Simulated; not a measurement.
Bi: 15 steps of 1.5 fs from 800 K

All numbers below come from DFT, r2SCAN, all-electron LAPW, scalar-relativistic.

Command: `dft run input.yaml --threads 2 --pin off --max-ram 4096MiB --backend cpu --events-out ev --progress --plain --runs-dir out` The run took 11 min on 2 threads of Arm Neoverse V1, with other jobs on the host, peak memory 0.87 GiB.

```yaml
crystal:
  lattice:
    - [9.07348, 0.0, 0.0]
    - [-2.26837, 3.9289320904, 0.0]
    - [0.0, 0.0, 5.19983]
  atoms:
    - { symbol: Bi, position: [0.1666666666, 0.6666666667, 0.25] }
    - { symbol: Bi, position: [0.6666666666, 0.6666666667, 0.25] }
    - { symbol: Bi, position: [0.3333333334, 0.3333333333, 0.75] }
    - { symbol: Bi, position: [0.8333333334, 0.3333333333, 0.75] }
kpoints:
  mp_grid: { grid: [3, 5, 4] }
scf:
  occupations: { method: fermi_dirac, width: 0.08 }
hamiltonian:
  xc: r2scan
  pseudopotentials: { kind: all_electron, lapw: { basis_error: 0.001 } }
output:
  forces: true
  stress: true
md:
  timestep: 1.5
  n_steps: 15
  ensemble: nve
  temperature: 800
  initial_velocities: maxwell_boltzmann
  seed: 124544
```

No spin–orbit coupling, which matters for the heavy atoms here.

The geometry is COD entry 9017495, unchecked; take it as a test cell.

Each frame lists Cartesian positions (Å) and forces (eV/Å). Free energies count from the first step, -2343102.3993 eV.

Step 0 (t = 0.0 fs): E = 0.0 meV, T = 800 K, conserved energy 0.0 meV

```
Bi    0.0000    2.6193    1.3000    -0.008  -0.012   0.000
Bi    4.5367    2.6193    1.3000    -0.008  -0.012   0.000
Bi    2.2684    1.3096    3.8999     0.008   0.012   0.000
Bi    6.8051    1.3096    3.8999     0.008   0.012   0.000
```

Step 1 (t = 1.5 fs): E = -0.1 meV, T = 800 K, conserved energy 0.0 meV

```
Bi    0.0012    2.6205    1.2983    -0.007  -0.014  -0.020
Bi    4.5351    2.6185    1.2985    -0.008  -0.010  -0.014
Bi    2.2668    1.3128    3.9046     0.006   0.013   0.026
Bi    6.8071    1.3061    3.8983     0.009   0.010   0.008
```

Step 2 (t = 3.0 fs): E = -0.3 meV, T = 801 K, conserved energy 0.0 meV

```
Bi    0.0024    2.6217    1.2967    -0.007  -0.016  -0.041
Bi    4.5334    2.6178    1.2970    -0.009  -0.007  -0.028
Bi    2.2653    1.3159    3.9093     0.005   0.014   0.052
Bi    6.8091    1.3025    3.8967     0.011   0.009   0.017
```

Step 3 (t = 4.5 fs): E = -0.8 meV, T = 802 K, conserved energy 0.0 meV

```
Bi    0.0036    2.6229    1.2950    -0.006  -0.018  -0.061
Bi    4.5317    2.6170    1.2956    -0.009  -0.005  -0.042
Bi    2.2638    1.3190    3.9139     0.003   0.015   0.078
Bi    6.8111    1.2989    3.8952     0.012   0.007   0.026
```

Step 4 (t = 6.0 fs): E = -1.4 meV, T = 804 K, conserved energy 0.0 meV

```
Bi    0.0048    2.6242    1.2933    -0.005  -0.020  -0.082
Bi    4.5300    2.6163    1.2941    -0.009  -0.002  -0.056
Bi    2.2623    1.3221    3.9187     0.001   0.016   0.104
Bi    6.8131    1.2953    3.8936     0.013   0.006   0.034
```

Step 5 (t = 7.5 fs): E = -2.2 meV, T = 806 K, conserved energy 0.0 meV

```
Bi    0.0060    2.6254    1.2917    -0.004  -0.022  -0.103
Bi    4.5283    2.6155    1.2926    -0.010   0.000  -0.071
Bi    2.2608    1.3252    3.9234     0.000   0.017   0.130
Bi    6.8151    1.2918    3.8920     0.014   0.004   0.043
```

Step 6 (t = 9.0 fs): E = -3.1 meV, T = 808 K, conserved energy 0.0 meV

```
Bi    0.0072    2.6266    1.2900    -0.004  -0.023  -0.123
Bi    4.5266    2.6148    1.2911    -0.010   0.003  -0.085
Bi    2.2593    1.3283    3.9281    -0.002   0.018   0.156
Bi    6.8171    1.2882    3.8905     0.016   0.002   0.052
```

Step 7 (t = 10.5 fs): E = -4.3 meV, T = 811 K, conserved energy 0.0 meV

```
Bi    0.0084    2.6278    1.2883    -0.003  -0.025  -0.144
Bi    4.5249    2.6140    1.2896    -0.010   0.006  -0.099
Bi    2.2577    1.3314    3.9328    -0.004   0.019   0.182
Bi    6.8192    1.2846    3.8889     0.017   0.001   0.061
```

Step 8 (t = 12.0 fs): E = -5.6 meV, T = 815 K, conserved energy 0.0 meV

```
Bi    0.0096    2.6290    1.2866    -0.002  -0.027  -0.165
Bi    4.5232    2.6132    1.2881    -0.010   0.008  -0.114
Bi    2.2562    1.3345    3.9376    -0.006   0.020   0.208
Bi    6.8212    1.2811    3.8874     0.018  -0.001   0.070
```

Step 9 (t = 13.5 fs): E = -7.1 meV, T = 818 K, conserved energy 0.0 meV

```
Bi    0.0108    2.6302    1.2849    -0.001  -0.028  -0.186
Bi    4.5215    2.6125    1.2866    -0.010   0.011  -0.129
Bi    2.2547    1.3377    3.9424    -0.007   0.020   0.235
Bi    6.8232    1.2775    3.8858     0.018  -0.003   0.080
```

Step 10 (t = 15.0 fs): E = -8.9 meV, T = 823 K, conserved energy 0.0 meV

```
Bi    0.0120    2.6314    1.2831     0.000  -0.029  -0.207
Bi    4.5198    2.6117    1.2851    -0.010   0.014  -0.143
Bi    2.2532    1.3408    3.9472    -0.009   0.021   0.261
Bi    6.8252    1.2739    3.8843     0.019  -0.005   0.089
```

Step 11 (t = 16.5 fs): E = -10.8 meV, T = 828 K, conserved energy 0.0 meV

```
Bi    0.0132    2.6326    1.2814     0.002  -0.031  -0.228
Bi    4.5181    2.6110    1.2835    -0.010   0.017  -0.159
Bi    2.2516    1.3439    3.9520    -0.011   0.021   0.287
Bi    6.8272    1.2703    3.8828     0.020  -0.007   0.099
```

Step 12 (t = 18.0 fs): E = -12.9 meV, T = 833 K, conserved energy 0.0 meV

```
Bi    0.0144    2.6338    1.2796     0.003  -0.032  -0.249
Bi    4.5164    2.6102    1.2819    -0.010   0.020  -0.174
Bi    2.2501    1.3470    3.9569    -0.013   0.021   0.313
Bi    6.8292    1.2668    3.8812     0.021  -0.009   0.110
```

Step 13 (t = 19.5 fs): E = -15.2 meV, T = 839 K, conserved energy 0.0 meV

```
Bi    0.0156    2.6350    1.2777     0.004  -0.033  -0.270
Bi    4.5147    2.6095    1.2804    -0.010   0.023  -0.189
Bi    2.2486    1.3502    3.9618    -0.015   0.021   0.339
Bi    6.8313    1.2632    3.8797     0.021  -0.011   0.120
```

Step 14 (t = 21.0 fs):

```
Bi    0.0168    2.6362    1.2759
Bi    4.5130    2.6087    1.2788
Bi    2.2471    1.3533    3.9668
Bi    6.8333    1.2596    3.8783
```

Step 15 (t = 22.5 fs): E = -20.5 meV, T = 853 K, conserved energy 0.0 meV

```
Bi    0.0180    2.6374    1.2740     0.007  -0.035  -0.314
Bi    4.5113    2.6080    1.2771    -0.010   0.029  -0.221
Bi    2.2455    1.3564    3.9717    -0.019   0.021   0.392
Bi    6.8353    1.2560    3.8768     0.022  -0.015   0.142
```

Task: Give the energy and forces of step 14.

Result: E = -17.7 meV, T = 846 K, conserved energy 0.0 meV
```
Bi    0.0168    2.6362    1.2759     0.005  -0.034  -0.292
Bi    4.5130    2.6087    1.2788    -0.010   0.026  -0.205
Bi    2.2471    1.3533    3.9668    -0.017   0.022   0.366
Bi    6.8333    1.2596    3.8783     0.022  -0.013   0.131
```

Task: What is the mean temperature over the last 8 frames?

Result: 832 K; so short a run of so small a cell isn't equilibrated.
